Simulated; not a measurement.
The system is Fe.

```
Fe
1.0
     0.00000    1.94174    1.96511
     1.49844    0.00000    1.96511
     1.49844    1.94174    0.00000
Fe
1
Direct
  0.00000 0.00000 0.00000
```

Base run:

- Program: an electronic-structure code
- Functional: PBEsol
- Potentials or basis: built-in PAW
- Cutoff: 420 eV (not typed: the program's choice for these potentials)
- k mesh: 13 × 13 × 13
- Occupations: fermi-dirac, width 0.05 eV
- Spin: collinear spin, ferromagnetic start
- Starting moments: [4.5] μB

Its results: band gap on the k mesh none (metal or under the smearing width); pressure -10.4 GPa.

Task: The run is repeated on the same cell with these changes: spin from collinear spin, ferromagnetic start to no spin polarisation. What comes out?

Result: Band gap on the k mesh none (metal or under the smearing width); pressure -28.9 GPa.

Caveats: the PAW data sets come from PBE, with cores solved anew for the run's functional, which leaves a small shift of forces and pressure; the pressure on the cell as given is tens of GPa (some runs).

Of two timed runs behind this (PBEsol single point), the shorter took 2.8 s of wall time and the longer 5.8 s, on 2 threads of Arm Neoverse V2. The hosts were shared with other jobs. The program was a development build.
